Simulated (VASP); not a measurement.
**TbAu under changes of volume**

One of the cells (23.322 Å³/atom); the others are scaled copies at fixed shape and fractional positions:

```
Au Tb
1.0
     3.59968    0.00000    0.00000
     0.00000    3.59968    0.00000
     0.00000    0.00000    3.59968
Au Tb
1 1
Direct
  0.00000 0.00000 0.00000
  0.50000 0.50000 0.50000
```

```yaml
Program: VASP 6.6.1
Functional: PBE
Potentials_or_basis: VASP PAW PBE potentials, release 64 (Au, Tb)
Cutoff: 520 eV
k_mesh: 8 × 8 × 8
Occupations: fermi-dirac, width 0.05 eV
Spin: collinear spin, ferromagnetic start
Starting_moments: "[0.0, 6.0] μB"
```

```tsv
volume (Å³/atom)	energy over the lowest point (meV/atom)	pressure (GPa)	moment (μB per cell)
21.493	76.06	10.5	5.83
21.950	48.92	8.2	5.82
22.407	92.38	5.3	5.85
23.322	?	?	?
23.779	0.19	0.8	5.80
24.236	0.00	-0.7	5.80
```

Problem. What does the run at 23.322 Å³/atom give?

Solution. Energy over the lowest point 4.62 meV/atom; pressure 2.3 GPa; moment 5.80 μB per cell.

The energies don't lie on one smooth curve, so no fit is given. The run at 22.407 Å³/atom lies farthest off, from a change of basis, grid or state.

Energies are extrapolated to zero smearing.

Caveats: the magnetic or orbital state may not be the lowest; without U or exact exchange the f levels are misplaced, which can close gaps and shift moments and volumes.

Time and hardware: 6 timed runs behind this (PBE equation of state; inputs of 2 atoms) needed 80 s to 2.3 min of wall time each (median 90 s), on one MPI rank of Intel Xeon 6975P-C (Granite Rapids). Launch command: `mpirun -np 1 vasp_std > vasp.out`. The hosts were shared with other jobs, which can slow a run.
